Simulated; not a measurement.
A relaxation computed with an electronic-structure code, from input to last step.

```yaml
crystal:
  lattice:
    - [20.0119782823, 0.0, 0.0]
    - [0.0, 5.0029945706, 0.0]
    - [0.0, 0.0, 22.6129541613]
  atoms:
    - { symbol: Cs, position: [0.0, 0.0, 0.0663336594] }
    - { symbol: Cs, position: [0.125, 0.5, 0.2227772343] }
    - { symbol: Cl, position: [0.0, 0.0, 0.2227772343] }
    - { symbol: Cl, position: [0.125, 0.5, 0.0663336594] }
    - { symbol: Cs, position: [0.25, 1.0, 0.0663336594] }
    - { symbol: Cs, position: [0.375, 0.5, 0.2227772343] }
    - { symbol: Cl, position: [0.25, 1.0, 0.2227772343] }
    - { symbol: Cl, position: [0.375, 0.5, 0.0663336594] }
    - { symbol: Cs, position: [0.5, 1.0, 0.0663336594] }
    - { symbol: Cs, position: [0.625, 0.5, 0.2227772343] }
    - { symbol: Cl, position: [0.5, 1.0, 0.2227772343] }
    - { symbol: Cl, position: [0.625, 0.5, 0.0663336594] }
    - { symbol: Cs, position: [0.75, 1.0, 0.0663336594] }
    - { symbol: Cs, position: [0.875, 0.5, 0.2227772343] }
    - { symbol: Cl, position: [0.75, 1.0, 0.2227772343] }
    - { symbol: Cl, position: [0.875, 0.5, 0.0663336594] }
    - { symbol: Cs, position: [0.0, 0.0, 0.3792208091] }
    - { symbol: Cl, position: [0.125, 0.5, 0.3792208091] }
    - { symbol: Cs, position: [0.25, 1.0, 0.3792208091] }
    - { symbol: Cl, position: [0.375, 0.5, 0.3792208091] }
    - { symbol: Cs, position: [0.5, 1.0, 0.3792208091] }
    - { symbol: Cl, position: [0.625, 0.5, 0.3792208091] }
    - { symbol: Cs, position: [0.75, 1.0, 0.3792208091] }
    - { symbol: Cl, position: [0.875, 0.5, 0.3792208091] }
    - { symbol: Cs, position: [0.125, 0.5, 0.535664384] }
    - { symbol: Cl, position: [0.0, 0.0, 0.535664384] }
    - { symbol: Cs, position: [0.375, 0.5, 0.535664384] }
    - { symbol: Cl, position: [0.25, 1.0, 0.535664384] }
basis:
  ecutwfc: 420
kpoints:
  mp_grid: { grid: [2, 6, 1] }
hamiltonian:
  xc: pbe
scf:
  occupations: { method: gaussian, width: 0.05 }
output:
  forces: true
  eigenvalues: true
  populations: true
  write_density: true
  write_potential: true
  elf: true
  volumetric_format: npy
relax:
  adjacent_minimum: "off"
  f_tol: 0.02
  max_steps: 45
  constraints: [{ sites: [0, 3, 4, 7, 8, 11, 12, 15] }]
efield:
  axis: 3
  dipole_correction: true
  ramp_width: 0.04
```

```bash
dft run input.yaml --threads 4 --pin off --max-ram 9216MiB --backend cpu --events-out ev --progress --plain --runs-dir out
```

Computed with DFT PBE, scalar-relativistic, plane waves, PAW.

Of 5 frames 5 are shown, positions in Å and forces in eV/Å; the SCF threshold varies from step to step.

```xyz
28
Lattice="20.0120 0.0000 0.0000 0.0000 5.0030 0.0000 0.0000 0.0000 22.6130" Properties=species:S:1:pos:R:3:forces:R:3 pbc="T T T" step=1 free_energy_over_end_meV_per_atom=24.11
Cs    0.0000    0.0000    1.5000   -0.0310    0.0000    0.0390
Cs    2.5015    2.5015    5.0377   -0.1330    0.0000    0.0300
Cl    0.0000    0.0000    5.0377    0.0610    0.0000   -0.1700
Cl    2.5015    2.5015    1.5000    0.0720    0.0000    0.0190
Cs    5.0030    5.0030    1.5000   -0.0740    0.0000    0.0120
Cs    7.5045    2.5015    5.0377   -0.0610    0.0000   -0.1450
Cl    5.0030    5.0030    5.0377    0.1300    0.0000    0.0100
Cl    7.5045    2.5015    1.5000    0.0310    0.0000    0.0540
Cs   10.0060    5.0030    1.5000    0.0310    0.0000   -0.0010
Cs   12.5075    2.5015    5.0377    0.1310    0.0000   -0.0450
Cl   10.0060    5.0030    5.0377   -0.0610    0.0000    0.1330
Cl   12.5075    2.5015    1.5000   -0.0710    0.0000    0.0340
Cs   15.0090    5.0030    1.5000    0.0740    0.0000    0.0260
Cs   17.5105    2.5015    5.0377    0.0620    0.0000    0.1260
Cl   15.0090    5.0030    5.0377   -0.1280    0.0000   -0.0450
Cl   17.5105    2.5015    1.5000   -0.0310    0.0000    0.0010
Cs    0.0000    0.0000    8.5753   -0.2450    0.0000    0.4310
Cl    2.5015    2.5015    8.5753    0.3410    0.0000   -0.0610
Cs    5.0030    5.0030    8.5753   -0.3510    0.0000   -0.0900
Cl    7.5045    2.5015    8.5753    0.2110    0.0000    0.4110
Cs   10.0060    5.0030    8.5753    0.2690    0.0000   -0.3230
Cl   12.5075    2.5015    8.5753   -0.3420    0.0000    0.0660
Cs   15.0090    5.0030    8.5753    0.3560    0.0000    0.0710
Cl   17.5105    2.5015    8.5753   -0.2400    0.0000   -0.3040
Cs    2.5015    2.5015   12.1130   -0.7840    0.0000    0.0240
Cl    0.0000    0.0000   12.1130    0.6130    0.0000   -0.1660
Cs    7.5045    2.5015   12.1130   -0.6280    0.0000   -0.1620
Cl    5.0030    5.0030   12.1130    0.7980    0.0000    0.0240
28
Lattice="20.0120 0.0000 0.0000 0.0000 5.0030 0.0000 0.0000 0.0000 22.6130" Properties=species:S:1:pos:R:3:forces:R:3 pbc="T T T" step=2 free_energy_over_end_meV_per_atom=7.40
Cs    0.0000    0.0000    1.5000   -0.0200    0.0000    0.0230
Cs    2.4744    2.5015    5.0440   -0.0730    0.0000    0.0100
Cl    0.0088    0.0000    5.0235    0.0380    0.0000   -0.0820
Cl    2.5015    2.5015    1.5000    0.0560    0.0000    0.0250
Cs    5.0030    5.0030    1.5000   -0.0620    0.0000    0.0120
Cs    7.4950    2.5015    5.0252   -0.0400    0.0000   -0.0680
Cl    5.0269    5.0030    5.0323    0.0650    0.0000   -0.0010
Cl    7.5045    2.5015    1.5000    0.0220    0.0000    0.0450
Cs   10.0060    5.0030    1.5000    0.0250    0.0000   -0.0100
Cs   12.5353    2.5015    5.0212    0.0810    0.0000   -0.0340
Cl    9.9989    5.0030    5.0072   -0.0290    0.0000    0.0420
Cl   12.5075    2.5015    1.5000   -0.0520    0.0000    0.0250
Cs   15.0090    5.0030    1.5000    0.0570    0.0000    0.0130
Cs   17.5203    2.5015    5.0111    0.0340    0.0000    0.0420
Cl   14.9863    5.0030    5.0236   -0.0710    0.0000   -0.0270
Cl   17.5105    2.5015    1.5000   -0.0260    0.0000   -0.0100
Cs   -0.0846    0.0000    8.6792   -0.1100    0.0000    0.2580
Cl    2.5453    2.5015    8.5717    0.1380    0.0000   -0.0340
Cs    4.9445    5.0030    8.5535   -0.1380    0.0000   -0.0390
Cl    7.5785    2.5015    8.6672    0.0900    0.0000    0.2540
Cs   10.1038    5.0030    8.4166    0.0940    0.0000   -0.1020
Cl   12.4781    2.5015    8.5737   -0.1360    0.0000    0.0140
Cs   15.0570    5.0030    8.5791    0.1370    0.0000    0.0260
Cl   17.4250    2.5015    8.4303   -0.0890    0.0000   -0.1070
Cs    2.4328    2.5015   12.1276   -0.4850    0.0000    0.0360
Cl    0.1369    0.0000   12.1437    0.3850    0.0000   -0.1700
Cs    7.3572    2.5015   12.1335   -0.3910    0.0000   -0.1690
Cl    5.0665    5.0030   12.1155    0.5000    0.0000    0.0270
28
Lattice="20.0120 0.0000 0.0000 0.0000 5.0030 0.0000 0.0000 0.0000 22.6130" Properties=species:S:1:pos:R:3:forces:R:3 pbc="T T T" step=3 free_energy_over_end_meV_per_atom=0.26
Cs    0.0000    0.0000    1.5000   -0.0080    0.0000    0.0090
Cs    2.4449    2.5015    5.0438   -0.0090    0.0000    0.0020
Cl    0.0262    0.0000    5.0091   -0.0060    0.0000   -0.0340
Cl    2.5015    2.5015    1.5000    0.0390    0.0000    0.0260
Cs    5.0030    5.0030    1.5000   -0.0470    0.0000    0.0090
Cs    7.4739    2.5015    5.0182    0.0100    0.0000   -0.0290
Cl    5.0457    5.0030    5.0243    0.0080    0.0000    0.0010
Cl    7.5045    2.5015    1.5000    0.0120    0.0000    0.0400
Cs   10.0060    5.0030    1.5000    0.0150    0.0000   -0.0070
Cs   12.5733    2.5015    4.9972   -0.0090    0.0000   -0.0030
Cl    9.9892    5.0030    4.9945   -0.0130    0.0000   -0.0130
Cl   12.5075    2.5015    1.5000   -0.0310    0.0000    0.0100
Cs   15.0090    5.0030    1.5000    0.0400    0.0000   -0.0020
Cs   17.5370    2.5015    4.9984    0.0130    0.0000   -0.0120
Cl   14.9632    5.0030    5.0078    0.0110    0.0000   -0.0050
Cl   17.5105    2.5015    1.5000   -0.0210    0.0000   -0.0100
Cs   -0.1355    0.0000    8.7777   -0.0410    0.0000    0.0180
Cl    2.5725    2.5015    8.5623    0.0110    0.0000    0.0030
Cs    4.9129    5.0030    8.5387   -0.0220    0.0000   -0.0100
Cl    7.6161    2.5015    8.7663    0.0260    0.0000    0.0190
Cs   10.1391    5.0030    8.3619    0.0040    0.0000    0.0060
Cl   12.4497    2.5015    8.5666    0.0110    0.0000   -0.0100
Cs   15.0832    5.0030    8.5834   -0.0220    0.0000   -0.0100
Cl   17.3839    2.5015    8.3693    0.0010    0.0000    0.0130
Cs    2.3244    2.5015   12.1366    0.0060    0.0000    0.0330
Cl    0.3153    0.0000   12.0744   -0.0070    0.0000   -0.0410
Cs    7.1815    2.5015   12.0616    0.0370    0.0000   -0.0140
Cl    5.1874    5.0030   12.1130   -0.0110    0.0000    0.0110
28
Lattice="20.0120 0.0000 0.0000 0.0000 5.0030 0.0000 0.0000 0.0000 22.6130" Properties=species:S:1:pos:R:3:forces:R:3 pbc="T T T" step=4 free_energy_over_end_meV_per_atom=0.05
Cs    0.0000    0.0000    1.5000   -0.0070    0.0000   -0.0070
Cs    2.4360    2.5015    5.0434    0.0030    0.0000    0.0060
Cl    0.0188    0.0000    4.9839   -0.0010    0.0000   -0.0130
Cl    2.5015    2.5015    1.5000    0.0410    0.0000    0.0270
Cs    5.0030    5.0030    1.5000   -0.0500    0.0000    0.0080
Cs    7.4806    2.5015    4.9986   -0.0010    0.0000   -0.0080
Cl    5.0502    5.0030    5.0213   -0.0010    0.0000    0.0030
Cl    7.5045    2.5015    1.5000    0.0140    0.0000    0.0310
Cs   10.0060    5.0030    1.5000    0.0160    0.0000   -0.0180
Cs   12.5685    2.5015    4.9863   -0.0010    0.0000   -0.0040
Cl    9.9831    5.0030    4.9814    0.0000    0.0000   -0.0050
Cl   12.5075    2.5015    1.5000   -0.0330    0.0000    0.0060
Cs   15.0090    5.0030    1.5000    0.0430    0.0000   -0.0090
Cs   17.5413    2.5015    4.9869    0.0000    0.0000   -0.0040
Cl   14.9665    5.0030    4.9962    0.0010    0.0000   -0.0010
Cl   17.5105    2.5015    1.5000   -0.0230    0.0000   -0.0160
Cs   -0.1779    0.0000    8.7717   -0.0090    0.0000    0.0130
Cl    2.5622    2.5015    8.5694    0.0120    0.0000   -0.0060
Cs    4.9057    5.0030    8.5361   -0.0180    0.0000    0.0020
Cl    7.6427    2.5015    8.7690    0.0140    0.0000    0.0070
Cs   10.1525    5.0030    8.3534   -0.0180    0.0000    0.0000
Cl   12.4516    2.5015    8.5491    0.0140    0.0000   -0.0030
Cs   15.0599    5.0030    8.5666   -0.0120    0.0000   -0.0090
Cl   17.3567    2.5015    8.3650    0.0040    0.0000    0.0060
Cs    2.3287    2.5015   12.1574    0.0090    0.0000    0.0110
Cl    0.3161    0.0000   12.0433   -0.0020    0.0000   -0.0150
Cs    7.2275    2.5015   12.0550    0.0040    0.0000   -0.0090
Cl    5.2162    5.0030   12.1204    0.0020    0.0000    0.0070
28
Lattice="20.0120 0.0000 0.0000 0.0000 5.0030 0.0000 0.0000 0.0000 22.6130" Properties=species:S:1:pos:R:3:forces:R:3 pbc="T T T" step=5 free_energy_over_end_meV_per_atom=0.00
Cs    0.0000    0.0000    1.5000   -0.0060    0.0000   -0.0140
Cs    2.4355    2.5015    5.0483    0.0010    0.0000    0.0000
Cl    0.0158    0.0000    4.9690    0.0010    0.0000    0.0020
Cl    2.5015    2.5015    1.5000    0.0450    0.0000    0.0290
Cs    5.0030    5.0030    1.5000   -0.0550    0.0000    0.0080
Cs    7.4793    2.5015    4.9882   -0.0040    0.0000    0.0020
Cl    5.0493    5.0030    5.0256   -0.0010    0.0000    0.0030
Cl    7.5045    2.5015    1.5000    0.0130    0.0000    0.0270
Cs   10.0060    5.0030    1.5000    0.0160    0.0000   -0.0260
Cs   12.5657    2.5015    4.9742   -0.0010    0.0000    0.0020
Cl    9.9796    5.0030    4.9703    0.0010    0.0000    0.0010
Cl   12.5075    2.5015    1.5000   -0.0340    0.0000   -0.0010
Cs   15.0090    5.0030    1.5000    0.0450    0.0000   -0.0160
Cs   17.5405    2.5015    4.9804    0.0000    0.0000    0.0030
Cl   14.9653    5.0030    4.9855    0.0000    0.0000    0.0010
Cl   17.5105    2.5015    1.5000   -0.0250    0.0000   -0.0200
Cs   -0.1936    0.0000    8.7761   -0.0040    0.0000    0.0010
Cl    2.5654    2.5015    8.5726    0.0020    0.0000   -0.0020
Cs    4.8930    5.0030    8.5445   -0.0010    0.0000    0.0000
Cl    7.6541    2.5015    8.7725    0.0030    0.0000   -0.0030
Cs   10.1425    5.0030    8.3428   -0.0050    0.0000   -0.0010
Cl   12.4523    2.5015    8.5318    0.0030    0.0000   -0.0010
Cs   15.0436    5.0030    8.5460   -0.0050    0.0000   -0.0040
Cl   17.3464    2.5015    8.3643    0.0050    0.0000    0.0010
Cs    2.3494    2.5015   12.1722   -0.0010    0.0000    0.0010
Cl    0.3327    0.0000   12.0278    0.0090    0.0000    0.0040
Cs    7.2513    2.5015   12.0503    0.0040    0.0000    0.0000
Cl    5.2397    5.0030   12.1338   -0.0060    0.0000    0.0030
```

Time: 8 min on 4 threads of Arm Neoverse V2, with other jobs on the host, peak memory 6.2 GiB.